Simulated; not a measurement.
Write the native input for the program that does the following.

```
Task                : relaxation of cell and atoms
Functional          : PBE
Potentials or basis : built-in PAW
Cutoff              : 420 eV (not typed: the program's choice for these potentials)
k mesh              : 7 × 7 × 4
Occupations         : fermi-dirac, width 0.05 eV
Spin                : no spin polarisation
```

ZrO2:

```
Zr O
1.0
     6.63501   -1.99278    0.00000
     6.63501    1.99278    0.00000
    -2.07637    0.00000    6.74435
Zr O
4 8
Direct
  0.89898 0.89898 0.78825
  0.80723 0.80723 0.21205
  0.19277 0.19277 0.78795
  0.10102 0.10102 0.21175
  0.94100 0.94100 0.12189
  0.35592 0.35592 0.79075
  0.87017 0.87017 0.49545
  0.73976 0.73976 0.85403
  0.26024 0.26024 0.14597
  0.12983 0.12983 0.50455
  0.64408 0.64408 0.20925
  0.05900 0.05900 0.87811
```

The cell comes from a database or a generator and needn't be the stable form of this composition.

These files were run (other wordings do the same):

input.yaml

```yaml
crystal:
  lattice:
    - [6.6350096902, -1.9927788869, 0.0]
    - [6.6350096902, 1.9927788869, 0.0]
    - [-2.0763673399, 0.0, 6.7443524632]
  atoms:
    - { symbol: Zr, position: [0.89897747, 0.89897747, 0.78825002] }
    - { symbol: Zr, position: [0.80723488, 0.80723488, 0.21204798] }
    - { symbol: Zr, position: [0.19276512, 0.19276512, 0.78795202] }
    - { symbol: Zr, position: [0.10102253, 0.10102253, 0.21174998] }
    - { symbol: O, position: [0.94100373, 0.94100373, 0.12188958] }
    - { symbol: O, position: [0.35592178, 0.35592178, 0.79074856] }
    - { symbol: O, position: [0.8701711, 0.8701711, 0.49545385] }
    - { symbol: O, position: [0.73976128, 0.73976128, 0.85403221] }
    - { symbol: O, position: [0.26023872, 0.26023872, 0.14596779] }
    - { symbol: O, position: [0.1298289, 0.1298289, 0.50454615] }
    - { symbol: O, position: [0.64407822, 0.64407822, 0.20925144] }
    - { symbol: O, position: [0.05899627, 0.05899627, 0.87811042] }
hamiltonian:
  xc: pbe
  pseudopotentials: { kind: paw }
kpoints:
  mp_grid: { grid: [7, 7, 4] }
scf:
  occupations: { method: fermi_dirac, width: 0.05 }
output:
  forces: true
  stress: true
  eigenvalues: true
relax:
  f_tol: 0.01
  max_steps: 40
  cell: { stress_tol: 0.05 }
```

Potentials or basis: built-in PAW.

Run with:

```console
$ dft run input.yaml --threads 4 --pin off --max-ram 11264MiB --backend cpu --events-out ev --progress --plain --runs-dir out
```

It gave:

```
Relaxed volume                         : 15.08 Å³/atom
Relaxed cell                           : a = 6.955 Å, b = 6.955 Å, c = 7.096 Å, α = 106.38°, β = 106.38°, γ = 33.48°
Space group after relaxing (to 0.05 Å) : C2/m (No. 12)
Energy gained by relaxing              : 1.9 meV/atom
Ionic steps                            : 9
Pressure after relaxing                : 0.0 GPa
Band gap on the k mesh                 : 4.38 eV, indirect (least direct gap 4.58 eV)
```

Caveat: odd divisions of the mesh miss points on the zone boundary, where band edges often lie, so the gap on the mesh can be too wide; the plane-wave basis is chosen anew once the cell has moved, so the energies of steps on either side of that aren't comparable; the pressure holds a Pulay correction of +0.6 GPa for the finite cutoff.

Run time: 110 s on 4 threads of Arm Neoverse V1 (shared host), peak memory 0.92 GiB.
